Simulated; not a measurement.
CdTe, space group P6_3mc, the levels without and with spin-orbit coupling

Computed with the program's Python interface.

`soc.py`:
```python
# -*- coding: utf-8 -*-
import warnings

import dft as az

SETTINGS = {
    "xc": "pbesol",
    "mesh": (6, 6, 4),
    "smearing": "Fixed",
}

warnings.simplefilter("ignore", az.DeckWarning)

cell = (
    az.Lattice.from_parameters(4.633267, 4.633267, 7.602432, alpha=90, beta=90, gamma=120)
    .space_group(186)
    .atom("Cd", (1 / 3, 2 / 3, 0.000365))
    .atom("Te", (1 / 3, 2 / 3, 0.374635))
)

base = (
    cell.calculation()
    .functional(SETTINGS["xc"])
    .kpoints(*SETTINGS["mesh"])
    .occupations(SETTINGS["smearing"])
    .band_table()
)
for label, variant in (("scalar-relativistic", base), ("spin-orbit", base.spin(soc=True))):
    summary = variant.run(threads=1).report
    zero = summary["band_edges_ev"][0] if summary.get("band_edges_ev") else summary["fermi_energy_ev"]
    near = [round(e - zero, 3) for e in summary["eigenvalues_ev"][0] if abs(e - zero) < 4]
    print(label)
    print("  band edges (eV):", [round(e, 3) for e in summary.get("band_edges_ev") or []] or "none reported")
    print("  levels at k =", summary["kpoints_frac"][0], "within 4 eV of the zero:", near)
```

Output of `python soc.py`:
```text
scalar-relativistic
  band edges (eV): [6.821, 7.406]
  levels at k = [0.0, 0.0, 0.0] within 4 eV of the zero: [-0.749, -0.749, -0.072, -0.0, 0.0, 0.585, 1.539]
spin-orbit
  band edges (eV): [7.099, 7.415]
  levels at k = [0.0, 0.0, 0.0] within 4 eV of the zero: [-1.303, -1.303, -0.89, -0.89, -0.777, -0.777, -0.05, -0.05, -0.0, 0.0, 0.316, 0.316, 1.263, 1.263]
```

The computed bands are complete only to about 4.8 eV above the Fermi level. The structure comes from a database of computed cells and needn't be a stable or known phase. Levels are Kohn-Sham eigenvalues on this mesh. With spin-orbit coupling each level holds one electron and, with inversion or at time-reversal points, comes in pairs; a window in energy can cut a split set. Run time: 2.3 min on 1 thread of Arm Neoverse N1, on a shared host, peak memory 0.93 GiB.
